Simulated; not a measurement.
# PbF2: a listed cell, distorted in several ways

Aim: see how energy, forces, stress and gap of PbF2 answer to further strains and shifts, swapped elements, other functionals. Nothing is relaxed unless a step says so.

Program: an electronic-structure code. Level of theory: DFT PBE, scalar-relativistic, plane waves, PAW. These are calculated values, not measurements.

1 further run of the same task is left out (set aside as unsound or not needed).

## Step 1: The system as given

The structure is cubic, space group Fm-3m (No. 225). The conventional cell has a = 5.940 Å, b = 5.940 Å, c = 5.940 Å, α = 90.00°, β = 90.00°, γ = 90.00°. Pb (site symmetry m-3m) is surrounded by 8 F at 2.57 Å. Around F (site symmetry -43m) lie 4 Pb at 2.57 Å.

Coordinates:

```
Pb F
1.0
     0.00000    2.96985    2.96985
     2.96985    0.00000    2.96985
     2.96985    2.96985    0.00000
Pb F
1 2
Direct
  0.00000 0.00000 0.00000
  0.25000 0.25000 0.25000
  0.75000 0.75000 0.75000
```

The structure comes from the Crystallography Open Database.

## Step 2: A distortion of lower symmetry

The change: strain xx, yy, zz, yz, xz, xy = +4.1, +4.5, +4.0, +0.3, -0.1, -2.0 %; atoms moved by 0.06 Å root mean square, at most 0.07 Å.

Contents of input.yaml:

```yaml
crystal:
  lattice:
    - [-0.062188659, 3.113947122, 3.097434756]
    - [3.089594352, -0.04929951, 3.084545607]
    - [3.032989011, 3.044452632, 0.007305831]
  atoms:
    - { symbol: Pb, position: [0.0019697965, 0.0147515868, -0.0080273414] }
    - { symbol: F, position: [0.2621420274, 0.2300865364, 0.2561114198] }
    - { symbol: F, position: [0.7358915433, 0.7551618769, 0.7519125545] }
basis:
  ecutwfc: 420
kpoints:
  mp_grid: { grid: [8, 8, 8] }
hamiltonian:
  xc: pbe
scf:
  occupations: { method: gaussian, width: 0.02 }
output:
  forces: true
  stress: true
  eigenvalues: true
```

Run with:

```
> dft run input.yaml --threads 1 --pin off --max-ram 1331MiB --backend cpu --events-out ev --progress --plain --runs-dir out
```

Log, shortened:

```text
Warning: RAYON_NUM_THREADS=1 ignored (pool sized by the plan → 1); use --threads N
[...]
Pseudopotentials: kind: paw
Pseudopotential: Pb, paw, valence charge 14, recommended cutoff 420 eV (normal), Pb.paw
Pseudopotential: F, paw, valence charge 7, recommended cutoff 420 eV (normal), F.paw
Functional definition: PBE
[...]
Crystal: 3 atoms, lattice volume = 59.244 Å³
Basis set: ecut = 420 eV, 1177 PW (Γ), exchange–correlation on 60×60×60 points (8 copies of the dense FFT grid, shifted against one another)
Bands: 18, of which v1, the nominal top of the filled ones, is band 14 counted from 1 (13 counted from 0)
Symmetry: 1 space group operations
Space group: P1 (ITA 1), of the structure as read, at distance tolerance 3.9e-5 Å
k-points: 260 of 512 (time reversal used)
[...]
SCF iter   1: F=—  HF=-13524.611590 eV  |F-HF|=—  |Δ(HF+E_count)|=         —  Δρ=5.69e-4  dr2=6.94e-5  ethr=1.77e-3  ⟨swp⟩=6.1  Hψ=23210  notcnv=0
[...]
SCF iter   7: F=-13524.611484 eV  HF=-13524.611484 eV  |F-HF|=3.34e-9  |Δ(HF+E_count)|=   1.14e-8  Δρ=2.69e-6  dr2=2.10e-9  ethr=3.57e-10  ⟨swp⟩=5.0  Hψ=18139  notcnv=0
[...]
SCF converged after 7 iterations
Free energy (F): -13524.611484 eV
[...]
E sigma→0 (E₀):  -13524.611484 eV
Fermi energy:    5.456465 eV
[...]
--- Forces (eV/Å), atoms counted from 1 ---
  atom   1  Pb     0.01003538    -0.00598263     0.00126686
  atom   2  F      0.07763166    -0.12494677     0.00311199
  atom   3  F     -0.08766155     0.13092448    -0.00436433
[...]
--- Stress (GPa, compression-positive) ---
       -4.694361       0.544392       0.000217
        0.544392      -4.861557      -0.138337
        0.000217      -0.138337      -4.591255
  P = ⅓ Tr σ = -4.7157 GPa (-47.157 kbar)
--- Band table (eV; the first three rows and the last of 260) ---
  k-point 0: bands = ["-16.9738", "-16.5443", "-11.1959", "-11.1877", "-11.1802", "-11.1673", "-11.1614", "-1.4428", "1.4489", "1.4814", "1.4960", "1.8901", "1.9133", "2.0377", "9.5635", "9.8178", "10.0267", "13.4487"]
[...]
```

Wall time 47 s (1 thread of an x86-64 CPU, shared host); peak memory 0.57 GiB.

## Step 3: Functional and cell changed: r2SCAN

What differs from the listed cell: strain xx, yy, zz, yz, xz, xy = +3.9, +3.9, +3.9, +0.0, +0.0, +0.0 %.

Contents of input.yaml:

```yaml
crystal:
  lattice:
    - [0.0, 3.0852286725, 3.0852286725]
    - [3.0852286725, 0.0, 3.0852286725]
    - [3.0852286725, 3.0852286725, 0.0]
  atoms:
    - { symbol: Pb, position: [0.0, 0.0, 0.0] }
    - { symbol: F, position: [0.25, 0.25, 0.25] }
    - { symbol: F, position: [0.75, 0.75, 0.75] }
basis:
  ecutwfc: 500
kpoints:
  mp_grid: { grid: [8, 8, 8] }
hamiltonian:
  xc: r2scan
scf:
  occupations: { method: gaussian, width: 0.02 }
output:
  forces: true
  stress: true
  eigenvalues: true
  populations: true
```

Run with:

```
> dft run input.yaml --threads 1 --pin off --max-ram 1331MiB --backend cpu --events-out ev --progress --plain --runs-dir out
```

Log, shortened:

```text
Warning: RAYON_NUM_THREADS=1 ignored (pool sized by the plan → 1); use --threads N
[...]
[... 1 set-up line as earlier in the session ...]
Pseudopotential: Pb, paw, valence charge 14, recommended cutoff 500 eV (meta_gga), Pb.paw
Pseudopotential: F, paw, valence charge 7, recommended cutoff 500 eV (meta_gga), F.paw
Functional definition: r2SCAN
[...]
Crystal: 3 atoms, lattice volume = 58.734 Å³
Basis set: ecut = 500 eV, 1459 PW (Γ), exchange–correlation on 128×128×128 points (64 copies of the dense FFT grid, shifted against one another)
Bands: 18, of which v1, the nominal top of the filled ones, is band 14 counted from 1 (13 counted from 0)
Symmetry: 48 space group operations
Space group: Fm-3m (ITA 225), of the structure as read, at distance tolerance 3.9e-5 Å
k-points: 29 of 512
[...]
SCF converged after 7 iterations
Free energy (F): -13542.067024 eV
[...]
E sigma→0 (E₀):  -13542.067024 eV
Fermi energy:    5.372873 eV
[...]
--- Forces (eV/Å), atoms counted from 1 ---
  atom   1  Pb    -0.00000000     0.00000000     0.00000000
  atom   2  F      0.00000000    -0.00000000     0.00000000
  atom   3  F      0.00000000     0.00000000     0.00000000
[...]
--- Stress (GPa, compression-positive) ---
       -7.124344       0.000000       0.000000
        0.000000      -7.124344       0.000000
        0.000000       0.000000      -7.124344
  P = ⅓ Tr σ = -7.1243 GPa (-71.243 kbar)
--- Band table (eV; the first three rows and the last of 29) ---
  k-point 0: bands = ["-18.5678", "-18.1564", "-11.9320", "-11.9320", "-11.9320", "-11.9260", "-11.9260", "-1.6062", "1.0160", "1.0160", "1.0160", "1.4854", "1.4854", "1.4854", "10.0360", "10.0360", "10.0360", "13.3078"]
[...]
--- Löwdin populations: 3 sites ---
  site symbol       q [e]
     0     Pb     12.7495
     1      F      7.5867
     2      F      7.5867
  spilling = 0.002751 (of n_electrons = 28.000000)
```

Wall time 11 s (1 thread of an x86-64 CPU, shared host); peak memory 0.48 GiB.

Per atom:

```
atom  Löwdin electrons
 Pb1             12.75
  F2              7.59
  F3              7.59
```

## Step 4: One element swapped, cell strained: Pb → Si, first probe

What differs from the listed cell: Si takes all sites of Pb, and lengths are scaled by 0.919 as a first guess of the size; strain xx, yy, zz, yz, xz, xy = +0.3, +0.3, +0.3, +0.0, +0.0, +0.0 %.

Contents of input.yaml:

```yaml
crystal:
  lattice:
    - [0.0, 2.7387953273, 2.7387953273]
    - [2.7387953273, 0.0, 2.7387953273]
    - [2.7387953273, 2.7387953273, 0.0]
  atoms:
    - { symbol: Si, position: [0.0, 0.0, 0.0] }
    - { symbol: F, position: [0.25, 0.25, 0.25] }
    - { symbol: F, position: [0.75, 0.75, 0.75] }
basis:
  ecutwfc: 420
kpoints:
  mp_grid: { grid: [6, 6, 6] }
hamiltonian:
  xc: pbe
scf:
  occupations: { method: gaussian, width: 0.1 }
output:
  forces: true
  stress: true
  eigenvalues: true
```

Run with:

```
> dft run input.yaml --threads 1 --pin off --max-ram 1331MiB --backend cpu --events-out ev --progress --plain --runs-dir out
```

Log, shortened:

```text
[...]
SCF converged after 6 iterations
Free energy (F): -2251.643557 eV
[...]
E sigma→0 (E₀):  -2251.643557 eV
Fermi energy:    5.127712 eV
[...]
--- Forces (eV/Å), atoms counted from 1 ---
  atom   1  Si    -0.00000000     0.00000000     0.00000000
  atom   2  F     -0.00000000     0.00000000     0.00000000
  atom   3  F     -0.00000000     0.00000000    -0.00000000
[...]
--- Stress (GPa, compression-positive) ---
       -1.702484       0.000000      -0.000000
       -0.000000      -1.702484      -0.000000
       -0.000000      -0.000000      -1.702484
  P = ⅓ Tr σ = -1.7025 GPa (-17.025 kbar)
--- Band table (eV; the first three rows and the last of 16) ---
  k-point 0: bands = ["-19.0441", "-18.0033", "-0.6683", "-0.6683", "-0.6683", "-0.4924", "0.5025", "0.5025", "0.5025", "8.2323", "8.2323", "8.2323", "14.8341"]
[...]
```

Wall time 1.5 s (1 thread of an x86-64 CPU, shared host); peak memory 0.29 GiB.

## Step 5: Substitution of an element, cell strained: Pb → Si

input.yaml, as its differences from that of step 4:

```diff
@@ -12,3 +12,3 @@
 kpoints:
-  mp_grid: { grid: [6, 6, 6] }
+  mp_grid: { grid: [8, 8, 8] }
 hamiltonian:
@@ -16,3 +16,3 @@
 scf:
-  occupations: { method: gaussian, width: 0.1 }
+  occupations: { method: gaussian, width: 0.02 }
 output:
```

Run with:

```
> dft run input.yaml --threads 1 --pin off --max-ram 1331MiB --backend cpu --events-out ev --progress --plain --runs-dir out
```

Log, shortened:

```text
Warning: RAYON_NUM_THREADS=1 ignored (pool sized by the plan → 1); use --threads N
[...]
[... 1 set-up line as earlier in the session ...]
Pseudopotential: Si, paw, valence charge 4, recommended cutoff 420 eV (normal), Si.paw
[... 2 set-up lines as earlier in the session ...]
[...]
Crystal: 3 atoms, lattice volume = 41.087 Å³
Basis set: ecut = 420 eV, 821 PW (Γ), exchange–correlation on 54×54×54 points (8 copies of the dense FFT grid, shifted against one another)
Bands: 13, of which v1, the nominal top of the filled ones, is band 9 counted from 1 (8 counted from 0)
[... 1 set-up line as earlier in the session ...]
Space group: Fm-3m (ITA 225), of the structure as read, at distance tolerance 3.5e-5 Å
k-points: 29 of 512
[...]
SCF iter   1: F=—  HF=-2251.643978 eV  |F-HF|=—  |Δ(HF+E_count)|=         —  Δρ=4.60e-3  dr2=7.68e-3  ethr=1.77e-3  ⟨swp⟩=6.6  Hψ=2317  notcnv=0
[...]
SCF iter   6: F=-2251.643456 eV  HF=-2251.643456 eV  |F-HF|=1.79e-9  |Δ(HF+E_count)|=   1.91e-8  Δρ=1.24e-6  dr2=3.19e-10  ethr=3.29e-11  ⟨swp⟩=2.0  Hψ=1301  notcnv=0
[...]
SCF converged after 6 iterations
Free energy (F): -2251.643456 eV
[...]
E sigma→0 (E₀):  -2251.643456 eV
Fermi energy:    5.136350 eV
[...]
--- Forces (eV/Å), atoms counted from 1 ---
  atom   1  Si    -0.00000000     0.00000000     0.00000000
  atom   2  F     -0.00000000     0.00000000    -0.00000000
  atom   3  F     -0.00000000     0.00000000     0.00000000
[...]
--- Stress (GPa, compression-positive) ---
       -1.703450      -0.000000       0.000000
       -0.000000      -1.703450      -0.000000
        0.000000       0.000000      -1.703450
  P = ⅓ Tr σ = -1.7034 GPa (-17.034 kbar)
--- Band table (eV; the first three rows and the last of 29) ---
  k-point 0: bands = ["-19.0440", "-18.0032", "-0.6683", "-0.6683", "-0.6683", "-0.4923", "0.5025", "0.5025", "0.5025", "8.2323", "8.2323", "8.2323", "14.8342"]
[...]
```

It took 2.5 s on 1 thread of an x86-64 CPU, shared host; peak memory 0.3 GiB.

## Step 6: Results

```
step                                                case  energy (meV/atom)  pressure (GPa)  largest force (eV/Å)  gap on the mesh (eV)
   2                      a distortion of lower symmetry               +0.0            -4.7                  0.16                  4.25
   3                 functional and cell changed: r2SCAN                n/a            -7.1                  0.00                  4.91
   5  substitution of an element, cell strained: Pb → Si                n/a            -1.7                  0.00                  3.03
```

Energies are counted from step 2, with the smearing taken to zero. Other atoms or functionals have another zero of energy (n/a). 

These runs have no spin-orbit coupling; with Pb it would split and shift bands.

These are semilocal Kohn-Sham gaps, which aren't the measured quantity. Such gaps usually fall short of the measured ones; spin-orbit coupling, left out here, narrows gaps with Pb, so the two errors partly cancel.
